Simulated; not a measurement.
# GaIr under pressure: fit and missing row

GaIr, Pm-3m, a = 3.056 Å. The structure is a COD entry; whether it is the stable form wasn't checked. The program: PBE, PAW, 420 eV, Γ-centred 14×14×14 mesh on 2 atoms, Gaussian smearing 0.10 eV; no spin polarisation. Cell and atoms are relaxed at each pressure, and no other structure is tried, so the rows at high pressure may lie past a change of phase.

| V (Å³/atom) | P (GPa) |
| --- | --- |
| ? | 59.97 |
| 12.842 | 29.99 |
| 13.453 | 15.00 |
| 13.802 | 8.00 |
| 14.091 | 2.92 |
| 14.276 | 0.00 |
| 14.486 | -3.05 |

Problem. Take V0 = 14.276 Å³/atom, fit the third-order Birch–Murnaghan form to the other rows, and predict the missing volume.

Solution. With the Eulerian strain f = ½[(V0/V)^(2/3) − 1] and y = P/[3f(1 + 2f)^(5/2)], the form is the line y = B0 + 1.5 B0 (B0′ − 4) f. Rows (f, y): 0.03656, 229.2; 0.02019, 224.3; 0.01138, 221.5; 0.00437, 217.9; -0.00484, 215.2. Means f = 0.01353, y = 221.62; Σ(Δf)² = 0.001001, ΣΔfΔy = 0.3447; the slope is their ratio. y = 217.0 + 344.4 f GPa, so B0 = 217.0 GPa and B0′ = 4 + 2 × (344.4)/(3 × 217.0) = 5.06. P = 59.97 GPa is met at f = 0.06245 (y = 238.51), so V = V0 (1 + 2f)^(−3/2) = 11.966 Å³/atom. The run gave 11.951 Å³/atom, so the fit is 0.015 Å³/atom too high, 0.59 % of the span of the series, against an rms of 0.001 Å³/atom on the fitted rows. The row lies outside the fitted range. The points of y bend away from a line: a fourth-order term fitted to them gives P = 59.86 GPa at this row's volume (the line 60.58, the run 59.97).

Spin–orbit coupling is left out, which can shift energies with elements as heavy as these.

Time and hardware: 7 of the runs behind this (inputs of 2 atoms) took 1.9 to 19 s of wall time each (median 18 s), on 1 to 4 threads of AMD EPYC 9R45 (Zen 5), where recorded. Among them: PBE cell relaxation, 1.9 s on 4 threads. Some hosts were shared with other jobs. The program was a development build.
